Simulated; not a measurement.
# Zr2CN (R-3m): equation of state

Aim: energy against volume of Zr2CN in PBEsol, for its equilibrium volume and stiffness.

Everything below comes from runs of the program. Logs are shortened: lines on timing, memory, paths and dates and some standing lists are left out, and cuts for length are marked.

## Step 1: The crystal as given

It takes space group R-3m (No. 166, trigonal). The conventional cell has a = 3.290 Å, b = 3.290 Å, c = 16.118 Å, α = 90.00°, β = 90.00°, γ = 120.00°. Zr (site symmetry 3m) is surrounded by 3 C at 2.32 Å and 3 N at 2.34 Å. N (site symmetry -3m) has 6 Zr at 2.34 Å as nearest neighbours. Around C (site symmetry -3m) lie 6 Zr at 2.32 Å.

The cell comes from a database or a generator and needn't be the stable form of this composition.

## Step 2: Equation of state, PBEsol

Potentials or basis: all-electron LAPW, scalar-relativistic.

This step only gathers the single runs of the series.

What came out:

| Quantity | Value |
| --- | --- |
| Equilibrium volume | 12.29 Å³/atom |
| Bulk modulus at fixed shape and positions | 253 GPa |
| Pressure derivative of the bulk modulus | 4.2 |

Energy against volume, from the lowest point:
| volume (Å³/atom) | energy (meV/atom) |
| --- | --- |
| 11.835 | 13.91 |
| 12.087 | 2.52 |
| 12.339 | 0.00 |
| 12.590 | 5.47 |
| 12.842 | 18.12 |
| 13.094 | 37.23 |
| 13.346 | 62.14 |

Caveat: the cell was scaled at fixed shape and fractional positions, which overstates the stiffness of a crystal with free parameters, most of all of layers and chains.

Cost: the PBEsol equation of state behind this (4 atoms in its input) took 3.5 min (wall time) on 2 threads of Arm Neoverse V2. The host was shared, and the program was a development build.
